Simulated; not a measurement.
**Rb, one cell by several methods**

```
Rb
1.0
    -2.37899    2.37899    8.48867
     2.37899   -2.37899    8.48867
     2.37899    2.37899   -8.48867
Rb
2
Direct
  0.25000 0.75000 0.50000
  0.50000 0.50000 0.00000
```

Atom numbers follow the list: Rb1, Rb2.

Structure from Materials Project entry mp-639736 (possibly hypothetical), not relaxed further.

Methods: DFT, r2SCAN, PAW with the program's default frozen-core files, scalar-relativistic; DFT, r2SCAN, all-electron PAW with datasets made for the crystal, scalar-relativistic; DFT, r2SCAN, all-electron LAPW, scalar-relativistic.

For PAW: a Γ-centred 12×12×12 k mesh, Fermi–Dirac smearing of 0.03 eV, cutoff 500 eV, no spin polarisation; the PAW files were made with PBE, and the program remakes their frozen cores for this functional. The crystal-made all-electron datasets (AE datasets) take a cutoff of 180 eV at this cell. LAPW targets a basis error of 0.5 meV/atom. The runs share mesh, smearing and spin set-up. Plane-wave (PAW) pressures include the program's estimate of the Pulay term.

Stress and pressure are positive in compression.

Levels count from the Fermi level.

| quantity | PAW | AE datasets | LAPW |
| --- | --- | --- | --- |
| pressure (GPa) | 0.04 | 0.04 | 0.04 |
| stress xx (GPa) | -0.02 | -0.02 | -0.01 |
| stress zz (GPa) | 0.15 | 0.15 | 0.16 |
| highest filled level at Γ (eV) | -2.037 | -2.038 | -2.039 |
| lowest empty level at Γ (eV) | 0.254 | 0.254 | 0.254 |
| highest filled level at S0 (eV) | -13.727 | -13.723 | -13.722 |
| lowest empty level at S0 (eV) | 0.135 | 0.135 | 0.136 |

PAW's pressure differs from the LAPW value by about 0.01 GPa or less.

Timing: 3 timed runs behind this (inputs of 2 atoms) took 27 to 93 s of wall time each, on one thread (processor not recorded). Launch command: `dft run input.yaml --threads 1 --pin off --max-ram 2048MiB --backend cpu --events-out ev --progress --plain --runs-dir out`. The program was a development build.
